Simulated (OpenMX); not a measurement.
Crystal: K2Se.

```
CELL_PARAMETERS angstrom
0.00000 3.83800 3.83800
3.83800 0.00000 3.83800
3.83800 3.83800 0.00000
ATOMIC_POSITIONS crystal
Se 0.00000 0.00000 0.00000
K 0.75000 0.75000 0.75000
K 0.25000 0.25000 0.25000
```

| Quantity | Value |
| --- | --- |
| Program | OpenMX 3.8.5 |
| Task | single point |
| Functional | PBE |
| Potentials or basis | OpenMX 2013 PBE set, Se7.0-s3p2d2, K10.0-s3p2d1, grid cutoff 300 Ry |
| k mesh | 7 × 7 × 7 |
| Occupations | fermi-dirac, width 0.05 eV |
| Spin | no spin polarisation |

On this cell: pressure 0.6 GPa; largest force zero by symmetry; band gap on the k mesh 2.38 eV, indirect (least direct gap 2.51 eV).

The same run follows on a disturbed copy (atoms moved at random, drawn with an rms of 0.05 Å):

```
Se K
1.0
     0.00000    3.83800    3.83800
     3.83800    0.00000    3.83800
     3.83800    3.83800    0.00000
Se K
1 2
Direct
  0.00020 0.99387 0.00734
  0.75142 0.74938 0.75525
  0.24767 0.26115 0.24278
```

Task: What changes?

Result: The energy moves by +2.1 meV/atom; pressure 0.6 GPa; largest force 0.145 eV/Å; band gap on the k mesh 2.37 eV, indirect (least direct gap 2.49 eV).

Forces on the atoms (eV/Å):
```
Se   0.039 -0.081  0.098
K   -0.018 -0.036 -0.013
K   -0.017  0.116 -0.086
```

Caveats: an odd mesh through Γ misses points on the zone boundary, where band edges often lie; the basis of atomic orbitals isn't converged, which shifts pressures, moduli and gaps.

Timing: of two timed runs behind this (PBE single point; inputs of 3 atoms), the shorter took 1.9 min of wall time and the longer 2 min, on one thread of Arm Neoverse V1. Launch command: `openmx K2Se.dat -nt 1 > K2Se.std`. The hosts were shared with other jobs.
